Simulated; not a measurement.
# LiPt: changes ranked by their effect on the pressure

```xyz
2
Lattice="2.7280 0.0000 0.0000 -1.3640 2.3625 0.0000 0.0000 0.0000 4.2260" Properties=species:S:1:pos:R:3 pbc="T T T"
Li    0.0000    0.0000    2.1130
Pt    1.3640    0.7875    0.0000
```

Atom numbers follow the list: Li1, Pt2.

The cell is COD entry 1523302, as deposited and not checked against the literature; nothing was relaxed.

Spin polarisation is left out, and whether a magnetic state lies lower isn't shown here.

The calculation used DFT, PBE, all-electron LAPW, scalar-relativistic.

The runs use a Γ-centred 17×17×10 k mesh, Fermi–Dirac smearing of 0.03 eV, basis error target 0.5 meV/atom, no spin polarisation.

Spin–orbit coupling is off unless a change turns it on.

In this reference run the pressure is 3.4 GPa (positive in compression). Each change below is made alone, on the same k mesh, with fractional coordinates held unless an atom is moved; x, y and z are the Cartesian axes.

Task: One change shifts the pressure by -5.0 GPa. Which?
A. volume scaled by 0.98
B. functional pbesol
C. no relativity
D. x and y strained by -1.5 %, z held
E. z strained by -1.5 % at fixed volume
F. spin-orbit coupling on

Result: B. The others give: z strained by -1.5 % at fixed volume, -1.0 GPa; volume scaled by 0.98, +2.9 GPa; spin-orbit coupling on, -0.7 GPa; no relativity, +18.6 GPa; x and y strained by -1.5 %, z held, +5.4 GPa.

Time and hardware: 7 timed runs behind this (inputs of 2 atoms) took 89 s to 9.2 min of wall time each (median 98 s), on one thread of Arm Neoverse N1 or Arm Neoverse V2 (where recorded). Launch command: `dft run input.yaml --threads 1 --pin off --max-ram 2048MiB --backend cpu --events-out ev --progress --plain --runs-dir out`. Some hosts were shared, so the times are rough. The program was a development build.
